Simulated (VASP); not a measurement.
H3F2, 10 atoms in the cell. The typed cell holds 10 atoms: a = 4.302 Å, b = 4.360 Å, c = 6.067 Å, α = 79.57°, β = 79.45°, γ = 77.15°. The cell comes from a database or a generator and needn't be the stable form of this composition.

* Program: VASP 6.6.1
* Task: single point
* Functional: PBE
* Potentials or basis: VASP PAW PBE potentials, release 64 (H, F)
* Cutoff: 520 eV
* k mesh: 4 × 4 × 4
* Occupations: gaussian, width 0.1 eV
* Spin: no spin polarisation
* Dipole correction: no
* Further INCAR settings: ALGO = Fast; EDIFF = 1e-06; NBANDS = 28

Potentials or basis: VASP PAW PBE potentials, release 64 (H, F).

Launch:

```sh
$ cat potpaw_PBE.64/H/POTCAR potpaw_PBE.64/F/POTCAR > POTCAR
$ mpirun -np 1 vasp_std > vasp.out
```

Hardware: 1 thread of Intel(R) Xeon(R) Platinum 8375C CPU @ 2.90GHz (Ice Lake), on a shared host.

Task: Estimate the wall time of this run.

Result: Run time: 69 s on 1 thread of Intel(R) Xeon(R) Platinum 8375C CPU @ 2.90GHz (Ice Lake), on a shared host, peak memory 0.24 GiB. Counts: scf iterations 14, k points 36.
